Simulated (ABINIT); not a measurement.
BaO:

```
Ba O
1.0
     0.00000    2.75000    2.75000
     2.75000    0.00000    2.75000
     2.75000    2.75000    0.00000
Ba O
1 1
Direct
  0.00000 0.00000 0.00000
  0.50000 0.50000 0.50000
```

Program: ABINIT 10.8.3 (patched build). Alike in all runs: task band structure; no spin polarisation; cell as given; k mesh 8 × 8 × 8; smearing fermi-dirac 0.05 eV.

Question: Order these runs on this cell by their band gap on the k mesh, lowest first.
A. level r2SCAN; potentials or basis JTH PAW PBE v2.0; cutoff (eV) 762; fine-grid cutoff 1360.57 eV
B. level TB-mBJ; potentials or basis JTH PAW LDA v2.0; cutoff (eV) 762; fine-grid cutoff 1360.57 eV
C. level PBE; potentials or basis JTH PAW PBE v2.0; cutoff (eV) 626; fine-grid cutoff 1224.51 eV

Answer: C (1.92 eV), A (2.24 eV), B (3.29 eV).

Caveats: this set's barium file shifts pressures by 1.5 GPa and gaps by 0.1 eV against other sets; spin-orbit coupling is left out, which moves the levels of the heavy elements; the constant c of TB-mBJ comes from the pseudo density here, which moves gaps by up to 0.3 eV between sets of potentials (some runs).

Wall-clock times with 2 atoms in the input: PBE band structure, 50 s; r2SCAN band structure, 4 min; TB-mBJ band structure, 7.2 min. They ran on one thread of Arm Neoverse V1. Launch command: `abinit run.abi > log 2>&1`. Each time covers all that its run computed. The hosts were shared, so the times are rough.
